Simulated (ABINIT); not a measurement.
**ZrO2: single point with PBE**

Crystal: ZrO2.

```
Zr O
1.0
     0.00000    2.54507    2.54507
     2.54507    0.00000    2.54507
     2.54507    2.54507    0.00000
Zr O
1 2
Direct
  0.00000 0.00000 0.00000
  0.75000 0.75000 0.75000
  0.25000 0.25000 0.25000
```

Measurements of this composition are mostly on another form, of space group No. 14.

```yaml
Program: ABINIT 10.8.3 (patched build)
Task: single point
Functional: PBE
Potentials_or_basis: JTH PAW PBE v2.0
Cutoff: 626 eV
k_mesh: 12 × 12 × 12
Occupations: fermi-dirac, width 0.05 eV
Spin: no spin polarisation
```

```json
{"Pressure": "3.0 GPa", "Band gap on the k mesh": "3.35 eV, indirect (least direct gap 3.80 eV)", "Valence electrons inside the program's atomic spheres": "Zr 8.86; O 4.63"}
```

Levels at points of the mesh, in eV from the valence-band top:
```tsv
k point	band 9	band 10	band 11	band 12	band 13	band 14	band 15	band 16
(0.00, 0.00, 0.00)	-5.23	-0.53	-0.53	-0.53	3.35	3.35	6.57	9.36
(0.50, 0.00, 0.00)	-2.53	-2.47	-1.64	-1.64	4.00	4.00	6.08	8.46
(0.50, 0.50, 0.00)	-3.15	-1.51	-1.51	0.00	3.80	4.74	5.82	7.27
```

Run time: 36 s on 1 thread of Arm Neoverse V2 (shared host), peak memory 0.15 GiB.

A k mesh can miss the band edges.
